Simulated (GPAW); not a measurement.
Runs of GPAW 26.7.0 on ScGa3. The structure is cubic, space group Pm-3m (No. 221). The conventional cell has a = 4.095 Å, b = 4.095 Å, c = 4.095 Å, α = 90.00°, β = 90.00°, γ = 90.00°. Ga (site symmetry 4/mmm) is surrounded by 8 Ga at 2.90 Å and 4 Sc at 2.90 Å. Around Sc (site symmetry m-3m) lie 12 Ga at 2.90 Å. 

| task | level | potentials or basis | cell | smearing | optimizer | fmax | max steps | convergence | band path | gap on the mesh (eV) | pressure (GPa) | relaxed volume (Å³/atom) |
| --- | --- | --- | --- | --- | --- | --- | --- | --- | --- | --- | --- | --- |
| relaxation of cell and atoms | PBEsol+D4 | PAW data sets generated in the run's folder for this functional, pw | relaxed | fermi-dirac 0.05 eV | FIRE | 0.02 eV/Å | 100 | density=1e-05 forces=0.0001 | - | none | 0.2 | 16.09 |
| single point | PBE | GPAW PAW data sets (gpaw-data 1.2.1), pw | as given | gaussian 0.026 eV | - | - | - | - | - | none | 1.2 | - |
| relaxation of cell and atoms | RPBE+D4 | the program's PAW data sets (release 1.2.1) made for this functional, pw | relaxed | fermi-dirac 0.05 eV | FIRE | 0.05 eV/Å | 40 | density=1e-05 forces=0.0001 | - | none | 0.2 | 16.27 |
| relaxation of cell and atoms | revPBE+D3(BJ) | the program's PAW data sets (release 1.2.1) made for this functional, pw | relaxed | fermi-dirac 0.05 eV | FIRE | 0.01 eV/Å | 100 | density=1e-05 forces=0.0001 | - | none | 0.1 | 16.30 |
| relaxation of cell and atoms | RPBE+D3(BJ) | the program's PAW data sets (release 1.2.1) made for this functional, pw | relaxed | fermi-dirac 0.05 eV | LBFGS | 0.02 eV/Å | 60 | density=1e-05 forces=0.0001 | - | none | -0.1 | 13.87 |
| relaxation of cell and atoms | PBE | GPAW PAW data sets (gpaw-data 1.2.1), pw | relaxed | fermi-dirac 0.05 eV | BFGS | 0.05 eV/Å | 100 | density=1e-05 forces=0.0001 | - | none | 0.0 | (a) |
| single point | PBE | GPAW PAW data sets (gpaw-data 1.2.1), pw | as given | gaussian 0.05 eV | - | - | - | - | - | none | 1.3 | - |
| single point | PBE | GPAW PAW data sets (gpaw-data 1.2.1), pw | as given | gaussian 0.027 eV | - | - | - | - | - | none | 1.2 | - |
| relaxation of cell and atoms | revPBE+D4 | the program's PAW data sets (release 1.2.1) made for this functional, pw | relaxed | fermi-dirac 0.05 eV | FIRE | 0.05 eV/Å | 40 | density=1e-05 forces=0.0001 | - | none | 0.2 | 16.34 |
| single point | PBE | GPAW PAW data sets (gpaw-data 1.2.1), pw | as given | gaussian 0.011 eV | - | - | - | - | - | none | 1.0 | - |
| band structure | PBE | GPAW PAW data sets (gpaw-data 1.2.1), pw | as given | fermi-dirac 0.05 eV | - | - | - | - | GXMGRX,MR | - | (b) | - |

Alike in all rows: no spin polarisation; k mesh 7 × 7 × 7; cutoff (eV) 600.

Problem. Fill in the values left out.

Solution. (a) 17.52; (b) 1.5.

Caveats: the real-space grid changes only in steps as the cell moves (some runs); pairwise dispersion overbinds metals, which lowers pressure and volume (some runs); the volume moved by over 15 % at a fixed basis, so the end points are rough (some runs); the volume moved by -19 % from the deposited cell, more than functionals usually miss (some runs).

A k mesh can miss the band edges, and the runs leave out spin-orbit coupling on Ga.

A gap of «none» marks a metal or a gap under the smearing width.

Cost: 11 timed runs behind this (inputs of 4 atoms) took 20 s to 4 min of wall time each (median 84 s), on one thread of Arm Neoverse V1. Of these: PBE single point (4 runs), 20 to 23 s each; PBE cell relaxation, 51 s; RPBE+D3(BJ) cell relaxation, 91 s; revPBE+D4 cell relaxation, 2.1 min; revPBE+D3(BJ) cell relaxation, 3.3 min; PBEsol+D4 cell relaxation, 4 min. Each time covers all that its run computed. The hosts were shared with other jobs.
